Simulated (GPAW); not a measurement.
Runs of GPAW 26.7.0 on Ti. It takes space group Fm-3m (No. 225, cubic). The conventional cell has a = 4.060 Å, b = 4.060 Å, c = 4.060 Å, α = 90.00°, β = 90.00°, γ = 90.00°. Ti (site symmetry m-3m) has 12 Ti at 2.87 Å as nearest neighbours. This isn't the form of Ti at room conditions, which is hcp.

```tsv
task	level	potentials or basis	spin	U	fixed moment (μB)	cell	k mesh	U projector left unscaled	older calculator (legacy_gpaw)	optimizer	fmax	max steps	mesh quality	gap on the mesh (eV)	pressure (GPa)	moment (μB)
electron localisation function	PBEint+U	PAW data sets generated in the run's folder for this functional, pw	off	Ti d U = 4.5 eV	-	volume scaled by 0.92	11 × 11 × 11	no	-	-	-	-	not flagged	none	26.2	-
single point	mBEEF	GPAW PAW data sets (gpaw-data 1.2.1), pw	collinear, random start	-	-	as given	11 × 11 × 11	-	-	-	-	-	not flagged	none	(a)	0.00
single point	LDA+U	PAW data sets generated in the run's folder for this functional, pw	collinear, ferromagnetic start	Ti d U = 5.3 eV	1.0	as given	11 × 11 × 11	no	-	-	-	-	not flagged	-	8.8	1.00
atomic charges	LDA+U	the program's PAW data sets (release 1.2.1) made for this functional, pw	off	Ti d U = 3.5 eV	-	volume scaled by 1.04	11 × 11 × 11	no	yes	-	-	-	not flagged	none	-2.5	-
relaxation of cell and atoms	RPBE+U	the program's PAW data sets (release 1.2.1) made for this functional, pw	off	Ti d U = 4 eV	-	relaxed to 10 GPa from: cell strained at random at fixed volume	6 × 6 × 6	yes	-	BFGS	0.02 eV/Å	40	coarse	none	10.1	-
```

Alike in all rows: cutoff (eV) 600; smearing fermi-dirac 0.05 eV.

Question: Estimate the missing entries.

Answer: (a) 3.6.

Caveats: some runs use coarse meshes; the U is typed as a test and isn't derived for this compound (some runs); U without spin polarisation on a metal has little footing (some runs); the PAW data sets were made with another functional, which shifts forces and pressure a little (some runs); the total moment is fixed, so each spin has its own Fermi level (some runs); the real-space grid changes only in steps as the cell moves (some runs).

A gap of «none» marks a metal or a gap under the smearing width.

Run times: 5 timed runs behind this needed 5.4 to 68 s of wall time each (median 12 s), on one thread of AMD EPYC 9R45 (Zen 5). Among them: LDA+U single point, 12 s; mBEEF single point, 46 s; RPBE+U cell relaxation, 68 s. This isn't a like-for-like benchmark. The hosts were shared with other jobs.
